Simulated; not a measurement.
## ZrO2 with arsenic replacing Zr: gradients before and after relaxing the atoms

Start: a supercell of ZrO2 (space group P4_2/nmc) built from a Materials Project structure (computed, not necessarily an observed phase), with all atoms left at the host's positions.

Space group I-4m2 (No. 119); a = 7.2003, c = 10.4503 Å.

| site | Wyckoff | site symmetry | x | y | z |
| --- | --- | --- | --- | --- | --- |
| As | 2a | -4m2 | 0.0000 | 0.0000 | 0.0000 |
| Zr2 | 2b | -4m2 | 0.0000 | 0.0000 | 0.5000 |
| Zr3 | 4f | 2mm. | 0.0000 | 0.5000 | 0.0000 |
| Zr5 | 8h | ..2 | 0.2500 | 0.2500 | 0.2500 |
| O9 | 8i | .m. | 0.0000 | 0.2500 | 0.1509 |
| O10 | 8i | .m. | 0.0000 | 0.2500 | 0.6509 |
| O13 | 8i | .m. | 0.0000 | 0.2500 | 0.4009 |
| O14 | 8i | .m. | 0.5000 | 0.7500 | 0.4009 |

One atom of each set is listed; the run and its k-mesh use a cell of 24 atoms with edges of 7.30, 7.30, 7.30 Å.

All values are calculated (DFT, PBE, plane waves and PAW, scalar-relativistic, 420 eV cutoff, Γ-centred 4×4×4 k-points, Fermi–Dirac smearing 0.01 eV, cell charge +1), not measured.

The largest force at the start is 2.2 eV/Å. Relaxing the ions at fixed cell moves them by 0.352 Å at most (atom 24, O) and 0.236 Å rms. End positions:

As (0.0000, 0.0000, 0.0000)
Zr2 (0.0000, 0.0000, 0.5000)
Zr3 (0.0000, 0.5000, 0.0085)
Zr5 (0.2460, 0.2540, 0.2500)
O9 (0.0000, 0.2905, 0.1505)
O10 (0.0000, 0.2907, 0.6481)
O13 (0.0000, 0.2288, 0.3916)
O14 (0.5000, 0.7016, 0.4055)

| site | moved (Å) | first shell before | first shell after | V_zz before (10²¹ V/m²) | η before |
| --- | --- | --- | --- | --- | --- |
| As | 0.000 | 4 O at 2.08 Å; also 4 O at 2.39 Å | 4 O at 1.76 Å | 2.66 | 0.00 |
| Zr2 | 0.000 | 8 O at 2.08–2.39 Å | 4 O at 2.00 Å | 5.72 | 0.00 |
| Zr3 | 0.089 | 8 O at 2.08–2.39 Å | 8 O at 2.12–2.40 Å | 6.55 | 0.04 |
| Zr5 | 0.041 | 8 O at 2.08–2.39 Å | 8 O at 2.07–2.47 Å | 5.37 | 0.11 |
| O9 | 0.292 | 3 Zr at 2.08–2.39 Å, 1 As at 2.39 Å | 3 Zr at 2.07–2.12 Å; also 1 As at 2.62 Å | 3.14 | 0.07 |
| O10 | 0.294 | 4 Zr at 2.08–2.39 Å | 4 Zr at 2.14–2.60 Å | 2.44 | 0.06 |
| O13 | 0.181 | 4 Zr at 2.08–2.39 Å | 4 Zr at 2.00–2.31 Å | -0.46 | 0.89 |
| O14 | 0.352 | 1 As at 2.08 Å, 3 Zr at 2.08–2.39 Å | 1 As at 1.76 Å | 13.36 | 0.02 |

(1) What are V_zz and η after the relaxation?

## Answers

(1) 

| site | V_zz after | η after | change of V_zz |
| --- | --- | --- | --- |
| As | 1.16 | 0.00 | -1.50 |
| Zr2 | 1.53 | 0.00 | -4.19 |
| Zr3 | -8.80 | 0.84 | -15.35 |
| Zr5 | -12.11 | 0.42 | – |
| O9 | -2.24 | 0.38 | -5.38 |
| O10 | -1.89 | 0.58 | -4.33 |
| O13 | -2.29 | 0.22 | – |
| O14 | 13.40 | 0.08 | +0.04 |

The largest change of V_zz along a kept axis is on Zr3, from 6.55 to -8.80. Small gradients that grow severalfold: O13 (-0.46 to -2.29). In per cent, |V_zz| changes by -56 on As, -73 on Zr, 0 on O (all sites that start above 0.5, bar those whose gradient vanishes or changes sign or whose main axis turns by over 40°). Where |V_zz| stays above 0.1 and the axes keep their order, η moves most on Zr3, from 0.04 to 0.84. V_zz changes sign on Zr3 (same axis), O9 (axis turned by 11°), O10 (axis turned by 26°). On Zr5, O13 the largest principal value lies along another axis in the second run, so the two V_zz can't be compared directly.

The defect repeats with the cell of 24 atoms, so it feels its images: sites between two images don't show the values beside a lone defect, and zeros or small values of η there can come from the images' arrangement. O and Zr carry a gradient in the pure host already, so the values there aren't the defect's effect alone. A uniform background compensates the cell's charge.
Before: Without spin–orbit coupling (the program notes it for Zr) the gradients can shift by some per cent, and by up to a factor of two, as the program warns. With a gap of 0.6 eV on this mesh, small gradients can still move by 0.1 × 10²¹ V/m² or more as the k-mesh gets denser. The neighbours have not yet relaxed around the defect (largest force 2.2 eV/Å), so a real crystal will differ.
After: The relaxation keeps the site symmetry -4m2 of the start, so the impurity can't leave its site; a start off the site could end lower. Without spin–orbit coupling (the program notes it for Zr) the gradients can shift by some per cent, and by up to a factor of two, as the program warns.

Run times: of two timed runs behind this (inputs of 24 atoms), the shorter needed 65 s of wall time and the longer 4.3 min, on one thread of Arm Neoverse V2. Launch command: `dft run input.yaml --threads 1 --pin off --max-ram 3072MiB --backend cpu --events-out ev --progress --plain --runs-dir out`. The machines were shared with other jobs. The program was a development build.
